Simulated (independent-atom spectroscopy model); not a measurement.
Simulated ion backscattering from a thin film (Rutherford cross sections with L'Ecuyer screening, mean atomic weights, no energy loss or resonances); ideal resolution, and atoms about as light as the ion give no peak. Conditions: 2 MeV ⁷Li ions, scattering angle 170°.

**Question.** Every element of the compound shows at least one peak. Which elements are present, and in what ratio?

```
energy (keV)  relative intensity
        1244                62.4
        1404               100.0
        1443                59.3
```

In this model the signal per atom, relative to the largest, is 0.526 for the peak at 1244, 0.843 for the peak at 1404, 1.00 for the peak at 1443.

**Answer.** RbCo₂Se₂. Assignments: 1244 Co, 1404 Se, 1443 Rb. Intensity over signal per atom gives Co 62.4/0.526 ≈ 120, Se 100.0/0.843 ≈ 120, Rb 59.3/1.00 ≈ 59, in the ratio 2 : 2 : 1.
